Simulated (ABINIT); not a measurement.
A calculation with ABINIT 10.8.3 (patched build) of GeS2 (native input, structure from a POSCAR):

The input run.abi:

```
pp_dirpath "./"
pseudos "Ge.GGA_PBE-JTH.xml, S.GGA_PBE-JTH.xml"

structure "poscar:POSCAR"
natom 6

ecut 22.0
pawecutdg 44.0

kptopt 1
ngkpt 8 8 3
nshiftk 1
shiftk 0.0 0.0 0.0

ixc 11

nband 32
occopt 3
tsmear 0.05 eV

nstep 100
tolvrs 1.0e-9

iomode 3
prtwf 0
prtden 0
prteig 0
prtebands 0
enunit 2
prtvol 2
```

The input POSCAR:

```
GeS2
1.0
    3.4873495500      0.0000000000      0.0000000000
    0.0000000000      3.4873495500      0.0000000000
    0.0000000000      0.0000000000     11.3804262100
Ge S
2 4
Direct
    0.5000000000      0.5000000000      0.0000000000  Ge
    0.0000000000      0.0000000000      0.5000000000  Ge
    0.5000000000      0.0000000000      0.1234563400  S
    0.5000000000      0.0000000000      0.6234563400  S
    0.0000000000      0.5000000000      0.3765436600  S
    0.0000000000      0.5000000000      0.8765436600  S
```

Potentials or basis: JTH PAW PBE v2.0.

Command:

```bash
$ abinit run.abi > log 2>&1
```

Measurements of this composition are mostly on another form, of space group No. 14.

Problem. Write the same calculation in another form: ASE script, structure from a P1 CIF.

Solution. As run:

File run.py:

```python
import json, os
import numpy as np
from ase.units import GPa
from ase.calculators.abinit import Abinit, AbinitProfile
from ase.io import read

atoms = read('GeS2.cif')

profile = AbinitProfile(command='abinit', pp_paths=[os.path.abspath('pseudos')])
params = dict(
    pps='pawxml', xc='PBE',
    ecut=598.6505,
    pawecutdg=1197.301,
    kptopt=1,
    ngkpt=[8, 8, 3],
    nshiftk=1,
    shiftk=[0.0, 0.0, 0.0],
    ixc=11,
    nband=32,
    occopt=3,
    tsmear=0.05,
    nstep=100,
    tolvrs=1e-09,
    prtwf=0,
    prtden=0,
)

atoms.calc = Abinit(profile=profile, directory='run', **params)
energy = atoms.get_potential_energy()
forces = atoms.get_forces()
stress = atoms.get_stress()
print(f'energy {energy:.6f} eV')
print('forces (eV/A)')
print(np.round(forces, 5))
print('stress (GPa, Voigt, tension positive)', np.round(stress / GPa, 4))
json.dump(dict(energy=energy, forces=forces.tolist(), stress=stress.tolist(), cell=atoms.cell.tolist(), frac=atoms.get_scaled_positions(wrap=False).tolist()), open('results.json', 'w'))
```

GeS2.cif

```cif
data_GeS2
_cell_length_a 3.48734955
_cell_length_b 3.48734955
_cell_length_c 11.38042621
_cell_angle_alpha 90.00000000
_cell_angle_beta 90.00000000
_cell_angle_gamma 90.00000000
_space_group_name_H-M_alt 'P1'
_space_group_name_Hall 'P 1'
_space_group_IT_number 1
loop_
_space_group_symop_operation_xyz
'x,y,z'
loop_
_atom_site_label
_atom_site_type_symbol
_atom_site_symmetry_multiplicity
_atom_site_Wyckoff_symbol
_atom_site_fract_x
_atom_site_fract_y
_atom_site_fract_z
_atom_site_occupancy
Ge1 Ge 1 a 0.5000000000 0.5000000000 0.0000000000 1
Ge2 Ge 1 a 0.0000000000 0.0000000000 0.5000000000 1
S1 S 1 a 0.5000000000 0.0000000000 0.1234563400 1
S2 S 1 a 0.5000000000 0.0000000000 0.6234563400 1
S3 S 1 a 0.0000000000 0.5000000000 0.3765436600 1
S4 S 1 a 0.0000000000 0.5000000000 0.8765436600 1
```

Potentials or basis: JTH PAW PBE v2.0.

Command:

```console
$ python run.py
```

Both were run:

|  | native input, structure from a POSCAR | ASE script, structure from a P1 CIF |
| --- | --- | --- |
| Pressure | 2.4 GPa | 2.4 GPa |
| Largest force | 0.319 eV/Å | 0.319 eV/Å |
| Band gap on the k mesh | 1.13 eV, indirect (least direct gap 1.37 eV) | 1.13 eV, indirect (least direct gap 1.37 eV) |
| Valence electrons inside the program's atomic spheres | Ge 12.40, 12.38; S 3.58 | Ge 12.40, 12.38; S 3.58 |

Keys that steer only the numerical path or the files written may differ.

Caveat: an odd mesh through Γ misses points on the zone boundary, where band edges often lie; this functional lacks dispersion, which binds the layers, so the pressure and a relaxed spacing across them are unreliable.

Cost: two timed runs behind this (PBE single point; inputs of 6 atoms) took 2.3 min of wall time each, on one thread of Intel Xeon 6975P-C (Granite Rapids). The hosts were shared with other jobs.
